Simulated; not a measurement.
AgBr (started from an entry of an open crystallographic database), relaxed with r2SCAN: space group Fm-3m (No. 225), cubic; conventional cell a = 5.786 Å, 24.21 Å³ an atom. Ag has 6 Br at 2.89 Å; Br has 6 Ag at 2.89 Å. The primitive cell holds 2 atoms in 48.41 Å³. (Simulation; no magnetic order is allowed.)

Computed values: PBE gives a gap of 0.68 eV and PBE0 (25 % exact exchange) 2.69 eV; one over PBE's mean ε∞ is 0.166. HSE06+SOC (4×4×4) gives a least gap of 1.93 eV and a least direct gap of 3.58 eV. In PBE's bands the lowest conduction level rises by 0.223 eV from Γ to the point 0.1086 1/Å along Γ–X; the direct gap at Γ is 2.53 eV. r2SCAN's ε∞ is 5.22.

**What is the density?** The cell holds 1 Ag, 1 Br: M = 1×107.868 + 1×79.904 = 187.77 u in V = 48.41 Å³. ρ = 1.66054 × M/V = 1.66054 × 187.77/48.41 = 6.441 g/cm³, for the static r2SCAN lattice.

**Taking the gap as linear in the share of unscreened exchange, estimate the gap of the hybrid whose share is 1/ε∞.** The slope is (2.69 − 0.68)/0.25 = 8.04 eV per unit share, so E_g ≈ 0.68 + 8.04 × 0.166 = 2.01 eV. The run with that share gives 1.99 eV (6×6×6 mesh), -0.02 eV from the straight line.

**At what wavelength does absorption set in by HSE06+SOC, excitons left aside?** λ = 1239.84 eV nm/E: 642 nm for the least gap, where it needs phonons and is weak, and 346 nm for direct transitions.

**Estimate the electron mass at Γ from the rise of PBE's conduction level.** A parabola gives m*/mₑ = (ħ²/2mₑ) k²/ΔE = 3.810 × 0.1086²/0.223 = 0.202. The band flattens away from Γ; with E(1 + E/E_g) = ħ²k²/2m* the mass at the edge is 0.202/(1 + 0.223/2.53) = 0.185 (1/E_g is only a rough value for the bending). It is PBE's mass, and a gap that is too small makes it too light.

**What refractive index and reflectivity at normal incidence follow, below the gap and above the phonons?** n = √5.22 = 2.285; R = ((n − 1)/(n + 1))² = (1.285/3.285)² = 15.3 % a face.

Only the levels marked +SOC include spin-orbit coupling.

The meshes of the hybrids are coarse, so their gaps aren't converged to the digits shown.

Time and hardware: 9 timed runs behind this (inputs of 2 atoms) needed 0.64 to 54 s of wall time each (median 9.5 s), on 2 threads of Intel Xeon 6975P-C (Granite Rapids). Among them: PBE band structure, 0.85 s; PBE relaxation, 2 s; r2SCAN relaxation, 4.8 s; PBE0 single point, 35 s. Launch command: `dft run input.yaml --threads 2 --pin off --max-ram 2211MiB --backend cpu --events-out ev --progress --plain --runs-dir out`. This isn't a like-for-like benchmark. The hosts were shared, so the times are rough. The program was a development build.
